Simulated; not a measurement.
# LaSe (Fm-3m): reference runs

Aim: a first look at LaSe with PBE, on the cell as given and on a disturbed one.

All numbers are computed with an electronic-structure code; they aren't measurements. Logs are shortened: lines on timing, memory, paths and dates and some standing lists are left out, and cuts for length are marked.

## 1. The crystal as given

It takes space group Fm-3m (No. 225, cubic). Conventional cell: a = 6.060 Å, b = 6.060 Å, c = 6.060 Å, α = 90.00°, β = 90.00°, γ = 90.00°. Around La (site symmetry m-3m) lie 6 Se at 3.03 Å. Around Se (site symmetry m-3m) lie 6 La at 3.03 Å.

## 2. Single point, PBE

Input file input.yaml:

```yaml
crystal:
  lattice:
    - [0.0, 3.03, 3.03]
    - [3.03, 0.0, 3.03]
    - [3.03, 3.03, 0.0]
  atoms:
    - { symbol: La, position: [0.0, 0.0, 0.0] }
    - { symbol: Se, position: [0.5, 0.5, 0.5] }
hamiltonian:
  xc: pbe
  pseudopotentials: { kind: paw }
kpoints:
  mp_grid: { grid: [8, 8, 8] }
scf:
  occupations: { method: fermi_dirac, width: 0.05 }
output:
  forces: true
  stress: true
  eigenvalues: true
  write_density: true
  write_potential: true
  elf: true
  volumetric_format: npy
```

Potentials or basis: built-in PAW.

On the command line:

```console
dft run input.yaml --threads 1 --pin off --max-ram 2560MiB --backend cpu --events-out ev --progress --plain --runs-dir out
```

The log of the run:

```text
Warning: RAYON_NUM_THREADS=1 ignored (pool sized by the plan → 1); use --threads N
Engine: dft, aarch64-unknown-linux-gnu
Pseudopotentials: kind: paw
Pseudopotential: La, paw, valence charge 11, recommended cutoff 420 eV (normal), La.paw
Pseudopotential: Se, paw, valence charge 16, recommended cutoff 420 eV (normal), Se.paw
Functional definition: PBE
  parameter kappa = 0.804
  parameter beta = 0.06672455060314922
  exchange = pbe_x(kappa = kappa, mu = beta*pi^2/3)
  correlation = pbe_c(beta = beta)
Crystal: 2 atoms, lattice volume = 55.636 Å³
Basis set: ecut = 420 eV, 1067 PW (Γ), exchange–correlation on 60×60×60 points (8 copies of the dense FFT grid, shifted against one another)
Bands: 18, of which v1, the nominal top of the filled ones, is band 14 counted from 1 (13 counted from 0)
Symmetry: 48 space group operations
Space group: Fm-3m (ITA 225), of the structure as read, at distance tolerance 3.8e-5 Å
k-points: 29 of 512
Non-local potential: La, projectors of the file, l = 0: 3, l = 1: 2, l = 2: 2, l = 3: 3
Non-local potential: Se, projectors of the file, l = 0: 2, l = 1: 2, l = 2: 3, l = 3: 1
PAW form: soft (Blöchl's): semilocal exchange-correlation on the pseudo side does not see the compensation charge
PAW one-centre angular grid: La, 590 points (default); XC on 64 Gauss nodes
PAW one-centre angular grid: Se, 590 points (default); XC on 64 Gauss nodes
Initial density: superposition of atomic densities (neutral atoms: chi_scale 0, normalization atom), corrected by the library's trained network
Initial wavefunctions: pseudopotential atomic-orbital guess
Functional: x = pbe(κ = 0.804, μ = 0.2195149727645171), c = pbe(β = 0.06672455060314922)
SCF iter   1: F=—  HF=-11723.155309 eV  |F-HF|=—  |Δ(HF+E_count)|=         —  Δρ=1.19e-3  dr2=7.86e-4  ethr=1.77e-3  ⟨swp⟩=4.0  Hψ=2094  notcnv=0
preconditioner: auto → Kerker (q_TF=auto, 2.419 Å⁻¹)  [metal: Δε(μ)=0.139 eV  Ē_g=11.650 eV  σ=0.050 eV  W_gap=0.48  n_scr=14 (ndim 8)  ℏωp=19.3 eV  f_vac=0.000  D(μ)=1.46/eV (n_scr^D=14)]
SCF iter   2: F=—  HF=-11723.154638 eV  |F-HF|=—  |Δ(HF+E_count)|=   6.71e-4  Δρ=5.62e-4  dr2=1.49e-4  ethr=2.91e-6  ⟨swp⟩=2.1  Hψ=1167  notcnv=0
SCF iter   3: F=—  HF=-11723.154660 eV  |F-HF|=—  |Δ(HF+E_count)|=   2.26e-5  Δρ=1.67e-4  dr2=1.59e-5  ethr=5.50e-7  ⟨swp⟩=2.3  Hψ=905  notcnv=0
SCF iter   4: F=—  HF=-11723.154663 eV  |F-HF|=—  |Δ(HF+E_count)|=   2.27e-6  Δρ=8.50e-5  dr2=5.12e-6  ethr=5.89e-8  ⟨swp⟩=2.0  Hψ=919  notcnv=0
SCF iter   5: F=—  HF=-11723.154665 eV  |F-HF|=—  |Δ(HF+E_count)|=   2.03e-6  Δρ=2.98e-5  dr2=5.91e-7  ethr=1.90e-8  ⟨swp⟩=2.1  Hψ=641  notcnv=0
SCF iter   6: F=-11723.154665 eV  HF=-11723.154665 eV  |F-HF|=2.21e-8  |Δ(HF+E_count)|=   2.85e-7  Δρ=8.34e-6  dr2=4.28e-8  ethr=3.70e-10  ⟨swp⟩=9.0  Hψ=3761  notcnv=0
SCF 1 converged in 6 iterations: F = -11723.154665 eV  dr2 = 4.28e-8
  Residual-converged pass: ⟨swp⟩=1.0  Hψ=639  notcnv=0  max |occ|·‖R‖ = 7.1e-9 eV (tolerance 1.0e-8 eV)  dr2=4.28e-8  dr2_onsite=5.28e-9  max |Δocc| = 1.2e-10
SCF converged after 6 iterations
Free energy (F): -11723.154665 eV
Harris-Foulkes:  -11723.154665 eV  (|F-HF|=2.21e-8)
Internal energy: -11723.142659 eV  (E = F + TS)
E sigma→0 (E₀):  -11723.148662 eV
Entropy (-TS):   -0.012006 eV (-6.003 meV/atom)
Fermi energy:    12.186591 eV
--- Per-component energies (eV) ---
  E_band       = -376.682765
  E_kinetic    = 312.730710
  E_local      = -2810.310540  (includes V_loc(G=0)·N_el)
  E_nonlocal   = -499.432483
  E_hartree    = 1356.541698
  E_xc         = -244.866043
  E_vxc        = -247.607961  (∫ρ·V_xc dr)
  E_paw        = -7328.466396  (= ΣΔE_a)
  E_vpaw       = 154.852454  (= ΣTr[D̂ρ^β])
  E_aug_tail   = -0.000620  (compensation charges beyond the density's cutoff)
  E_ewald      = -2509.338985
  E_smearing   = -0.012006  (= −TS)
  E_closure    = 0.000000  (closes the sum)
  Σ components = -11723.154665   (vs F -11723.154665, Δ=0.00e0)
--- Forces (eV/Å), atoms counted from 1 ---
  atom   1  La    -0.00000000     0.00000000    -0.00000000
  atom   2  Se     0.00000000    -0.00000000    -0.00000000
  max |Σ_I F_I| component: 2.30e-30 eV/Å
--- Stress (GPa, compression-positive) ---
        1.696179       0.000000       0.000000
        0.000000       1.696179      -0.000000
       -0.000000       0.000000       1.696179
  P = ⅓ Tr σ = 1.6962 GPa (16.962 kbar)
--- Band table (eV; the first three rows and the last of 29) ---
  k-point 0: bands = ["-36.2708", "-36.2708", "-36.2617", "-36.2617", "-36.2617", "-21.0490", "-4.6392", "-4.6392", "-4.6392", "-1.9479", "9.2509", "9.2509", "9.2509", "12.3248", "12.3248", "12.3248", "13.2173", "13.2173"]
  k-point 1: bands = ["-36.2708", "-36.2708", "-36.2617", "-36.2617", "-36.2617", "-21.0416", "-4.8275", "-4.6444", "-4.6444", "-1.7141", "8.6681", "8.9265", "8.9265", "12.2835", "12.5297", "12.5297", "13.4976", "13.4976"]
  k-point 2: bands = ["-36.2708", "-36.2708", "-36.2617", "-36.2616", "-36.2616", "-21.0238", "-5.1982", "-4.6569", "-4.6569", "-1.2266", "7.6511", "8.3359", "8.3359", "12.4085", "13.0132", "13.0132", "13.7251", "13.7251"]
  k-point 28: bands = ["-36.2709", "-36.2708", "-36.2616", "-36.2616", "-36.2615", "-20.9820", "-5.0222", "-5.0002", "-5.0002", "-1.3309", "7.6951", "8.4861", "8.4861", "12.6553", "12.6553", "13.7096", "13.7096", "13.7711"]
```

Wall time 2.4 s (1 thread of Arm Neoverse V1, shared host); peak memory 0.34 GiB.

Results:

```
Free energy            : -11723.1547 eV
Pressure               : 1.7 GPa
Band gap on the k mesh : none (metal or under the smearing width)
```

Levels at points of the mesh, in eV from the Fermi level:
| k point | band 10 | band 11 | band 12 | band 13 | band 14 | band 15 | band 16 | band 17 |
| --- | --- | --- | --- | --- | --- | --- | --- | --- |
| (0.00, 0.00, 0.00) | -14.13 | -2.94 | -2.94 | -2.94 | 0.14 | 0.14 | 0.14 | 1.03 |
| (0.00, 0.00, -0.50) | -12.81 | -5.61 | -4.46 | -4.46 | 0.97 | 1.33 | 1.33 | 1.62 |
| (0.00, -0.50, -0.50) | -13.97 | -3.71 | -3.12 | -3.12 | -1.75 | 1.47 | 1.47 | 1.57 |

## 3. Single point, PBE (atoms moved at random, drawn with an rms of 0.05 Å)

Input file input.yaml:

```yaml
crystal:
  lattice:
    - [0.0, 3.03, 3.03]
    - [3.03, 0.0, 3.03]
    - [3.03, 3.03, 0.0]
  atoms:
    - { symbol: La, position: [0.007976, 0.002003, -0.011469] }
    - { symbol: Se, position: [0.497053, 0.494489, 0.508516] }
hamiltonian:
  xc: pbe
  pseudopotentials: { kind: paw }
kpoints:
  mp_grid: { grid: [8, 8, 8] }
scf:
  occupations: { method: fermi_dirac, width: 0.05 }
output:
  forces: true
  stress: true
  eigenvalues: true
```

Potentials or basis: built-in PAW.

On the command line:

```console
dft run input.yaml --threads 1 --pin off --max-ram 2560MiB --backend cpu --events-out ev --progress --plain --runs-dir out
```

Wall time 21 s (1 thread of Arm Neoverse V1, shared host); peak memory 0.55 GiB.

The run converged. Its results:

| Quantity | Value |
| --- | --- |
| Free energy | -11723.1381 eV |
| Pressure | 1.8 GPa |
| Largest force | 0.455 eV/Å |
| Band gap on the k mesh | none (metal or under the smearing width) |

Forces in eV/Å, atoms in the order of the input:
```
La   0.235  0.171 -0.349
Se  -0.235 -0.171  0.349
```

Stress tensor (GPa, compression positive):
```
 1.81 -0.03  0.05
-0.03  1.76  0.04
 0.05  0.04  1.94
```

Levels at points of the mesh, in eV from the Fermi level:
| k point | band 9 | band 10 | band 11 | band 12 | band 13 | band 14 | band 15 | band 16 | band 17 | band 18 |
| --- | --- | --- | --- | --- | --- | --- | --- | --- | --- | --- |
| (0.00, 0.00, 0.00) | -16.82 | -14.13 | -2.95 | -2.95 | -2.95 | 0.14 | 0.15 | 0.16 | 1.04 | 1.05 |
| (0.00, 0.00, -0.50) | -16.86 | -12.81 | -5.61 | -4.46 | -4.46 | 0.96 | 1.33 | 1.33 | 1.62 | 1.62 |
| (0.00, -0.50, 0.00) | -16.86 | -12.81 | -5.61 | -4.46 | -4.45 | 0.97 | 1.33 | 1.33 | 1.62 | 1.62 |
| (0.00, -0.50, -0.50) | -17.03 | -13.96 | -3.71 | -3.15 | -3.12 | -1.71 | 1.47 | 1.48 | 1.58 | 1.58 |
| (-0.50, 0.00, 0.00) | -16.86 | -12.81 | -5.61 | -4.46 | -4.45 | 0.97 | 1.33 | 1.33 | 1.62 | 1.62 |
| (-0.50, 0.00, -0.50) | -17.03 | -13.96 | -3.71 | -3.15 | -3.12 | -1.71 | 1.47 | 1.48 | 1.58 | 1.58 |
| (-0.50, -0.50, 0.00) | -17.03 | -13.96 | -3.70 | -3.13 | -3.12 | -1.73 | 1.47 | 1.47 | 1.58 | 1.58 |
| (-0.50, -0.50, -0.50) | -16.86 | -12.81 | -5.61 | -4.46 | -4.45 | 0.97 | 1.33 | 1.33 | 1.62 | 1.62 |
